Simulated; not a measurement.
A plane-wave DFT run (scalar-relativistic PAW potentials unless the input names others): input and command.

```yaml
crystal:
  lattice:
    - [1.2565533054, 0.7254713891, 4.1365146187]
    - [-1.2565533054, 0.7254713891, 4.1365146187]
    - [0.0, -1.4509427782, 4.1365146187]
  atoms:
    - { symbol: Cu, position: [0.0, 0.0, 0.0] }
    - { symbol: Ni, position: [0.5, 0.5, 0.5] }
basis:
  ecutwfc: 420
kpoints:
  mp_grid: { grid: [24, 24, 24] }
hamiltonian:
  xc: pbe
scf:
  occupations: { method: gaussian, width: 0.1 }
  max_iter: 50
output:
  forces: true
  EIGENVALUES: true
  stress: true
```

```bash
dft run input.yaml --threads 1 --pin off --max-ram 2560MiB --backend cpu --events-out ev --progress --plain --runs-dir out
```

Problem. What is wrong with this input?

Solution. The program refuses it, because of a misspelt key (the key output.eigenvalues typed as EIGENVALUES). With the key spelt rightly it is accepted.

Abridged log:
```
Error: YAML parse error: error: line 20 column 3: unknown field `EIGENVALUES`, expected one of write_density, write_potential, write_potential_components, volumetric_format, write_bands, fatbands, populations, hubbard, elf, band_densities, bader, dos, optics, efg, charged_corrections, wannier, polarization, topological_invariants, transmission, current_voltage, crpa, pair_interaction, rpa_energy, embedding, core_levels, xc_energy_on_converged_density, boltztrap, local_orbitals, orbitals, eigenstates, states_by_energy, atomic_orbital_hamiltonian, active_space, given_orbital_levels, support_matr ...
  --> <input>:20:3
   |
18 | output:
19 |   forces: true
20 |   EIGENVALUES: true
   |   ^ unknown field `EIGENVALUES`, expected one of write_density, write_potential, write_potential_components, volumetric_format, write_bands, fatbands, populations, hubbard, elf, band_densities, bader, dos, optics, efg, charged_corrections, wannier, polarization, topological_invariants, transmission, current_voltage, crpa, pair_interaction, rpa_energy, embedding, core_levels, xc_energy_on_converged_density, boltztrap, local_orbitals, orbitals, eigenstates, states_by_energy, atomic_orbital_hamiltonian, active_space, given_orbital_levels, support_matrices, forces, stress, cutoff_correction,  ...
21 |   stress: true
   |
```